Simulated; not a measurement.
**NbN: stiffness from a series of strains**

```xyz
4
Lattice="2.9670 0.0000 0.0000 -1.4835 2.5695 0.0000 0.0000 0.0000 5.5380" Properties=species:S:1:pos:R:3 pbc="T T T"
Nb    0.0000    1.7130    1.3845
Nb    1.4835    0.8565    4.1535
N     0.0000    0.0000    0.0000
N     0.0000    0.0000    2.7690
```

Atom numbers follow the list: Nb1, Nb2, N3, N4.

The conventional cell has a = 2.967 Å, b = 2.967 Å, c = 5.538 Å, α = 90.00°, β = 90.00°, γ = 120.00°. Nb (atom 1) has 6 N at 2.20 Å as nearest neighbours. N (atom 3) is surrounded by 6 Nb at 2.20 Å.

The geometry is COD entry 1539168, unchecked; take it as a test cell.

Computed with DFT, LDA, all-electron LAPW, scalar-relativistic.

Settings: a Γ-centred 13×13×6 k mesh, Fermi–Dirac smearing of 0.03 eV, basis error target 0.5 meV/atom, no spin polarisation.

The strain is applied along the Cartesian axes of the cell as listed (γ is the engineering shear, twice εxy = εyz = εzx). Fractional coordinates are held (clamped ions).

σ is the change of stress from the unstrained cell, whose pressure is -9.45 GPa (positive in compression); in σ tension is positive, so slopes are stress–strain coefficients at that pressure. In a metal the k mesh adds noise.

Only quantities that a quadratic follows smoothly over the whole series are listed; rougher ones are left out.

```tsv
γ	σxy (GPa)	σyz (GPa)
-0.0200	-4.16	-4.11
0.0000	0.00	0.00
0.0100	1.95	1.92
0.0200	3.84	3.78
```

Q: Fit the series and read off the stiffness at zero strain.

A: Least-squares fits y = p0 + p1 x + p2 x² to the rows give σxy (GPa): p1 = 200, p2 = -390; σyz (GPa): p1 = 197, p2 = -400.

Q: One run, at γ = -0.0100, is withheld. Predict its row.

A: The fits give -2.04, -2.02; the run gave -2.05, -2.02.

Cost: 5 timed runs behind this (inputs of 4 atoms) took 1.9 to 7.6 min of wall time each (median 7.2 min), on one thread of Arm Neoverse V1 or Arm Neoverse V2. Launch command: `dft run input.yaml --threads 1 --pin off --max-ram 4096MiB --backend cpu --events-out ev --progress --plain --runs-dir out`. The hosts were shared, so the times are rough. The program was a development build.
